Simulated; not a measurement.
The calculation used DFT PBE, scalar-relativistic, plane waves, PAW.

Settings: cutoff 420 eV, Γ-centred mesh 6×6×4 on the computed 4-atom cell, Gaussian smearing of 0.02 eV; no spin polarisation.

```
Br Cl
1.0
     3.99067   -2.57508    0.00000
     3.99067    2.57508    0.00000
     0.00000    0.00000    7.96832
Br Cl
2 2
Direct
  0.97766 0.02234 0.38159
  0.02234 0.97766 0.88159
  0.29700 0.70300 0.61841
  0.70300 0.29700 0.11841
```

(1) Is this geometry at equilibrium? Which atom feels the largest force?

(2) Give all forces and the stress.

The cell holds chains, and where no dispersion correction was added their binding is poorly described.

Results:

(1) It isn't. Atom 3 (Cl) feels (0.00, 0.84, 0.17) eV/Å, 0.860 eV/Å in size, and symmetry-related atoms feel the same size.

(2)
```
atom Fx Fy Fz
 Br1  0.000  -0.229  -0.168
 Br2  0.000   0.229  -0.168
 Cl3  0.000   0.844   0.168
 Cl4  0.000  -0.844   0.168
```
Stress (GPa, compression positive):
```
 0.02  0.00  0.00
 0.00 -2.49  0.00
 0.00  0.00 -4.03
```

The PBE single point behind this (4 atoms in its input) took 6.1 s of wall time on one thread (processor not recorded). The program was a development build.
